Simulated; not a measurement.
# CsCaBr₃: do energies and stresses tell the same story?

Computed with DFT PBE, scalar-relativistic, plane waves, PAW.

Cutoff 420 eV; k points 4×4×4 on the computed 5-atom cell (Γ-centred); Gaussian smearing, width 0.02 eV; no spin polarisation.

Relaxed cell: Pm-3m, a = 5.766 Å, b = 5.766 Å, c = 5.766 Å, α = 90.00°, β = 90.00°, γ = 90.00°, 5 atoms in the primitive cell. Whether it is the stable form of this composition wasn't checked.

Energies at zero smearing and pressures from the stress tensor, at volumes with shape and atoms relaxed:
| V (Å³/atom) | E − E(first) (meV/atom) | P (GPa) |
| --- | --- | --- |
| 33.737 | 0.00 | 3.369 |
| 34.887 | -20.26 | 2.306 |
| 36.037 | -33.51 | 1.410 |
| 37.187 | -40.84 | 0.653 |
| 38.337 | -43.17 | 0.013 |
| 39.487 | -41.27 | -0.528 |
| 40.637 | -35.79 | -0.986 |
| 42.171 | -23.85 | -1.490 |

Q: Check P = −dE/dV between neighbouring volumes, and get the bulk modulus from the pressures alone.

A: With 1 eV/Å³ = 160.2 GPa:
| middle V (Å³/atom) | −ΔE/ΔV (GPa) | mean P (GPa) |
| --- | --- | --- |
| 34.312 | 2.823 | 2.838 |
| 35.462 | 1.846 | 1.858 |
| 36.612 | 1.021 | 1.032 |
| 37.762 | 0.325 | 0.333 |
| 38.912 | -0.265 | -0.257 |
| 40.062 | -0.763 | -0.757 |
| 41.404 | -1.247 | -1.238 |

The two differ by 0.015 GPa at most. The mean of two end pressures misses the average over a step by about ΔV² P″/12, up to 0.015 GPa here; with that taken off 0.001 GPa remains. Around V = 38.337 Å³/atom, the two neighbours give B = −V ΔP/ΔV = 38.337 × 1.181 / 2.300 = 19.7 GPa, against B0 = 19.5 GPa from the Birch–Murnaghan fit of the energies.

Symmetry holds off the tilts and polar distortions that many cubic perovskites undergo.

Wall-clock times with 5 atoms in the input, where recorded: PBE single point (8 runs), 2.5 to 42 s each; PBE cell relaxation, 12 s. They ran on one thread of Intel Xeon Platinum 8375C (Ice Lake). Launch command: `dft run input.yaml --threads 1 --pin off --max-ram 2560MiB --backend cpu --events-out ev --progress --plain --runs-dir out`. Each time covers all that its run computed. The hosts were shared with other jobs. The program was a development build.
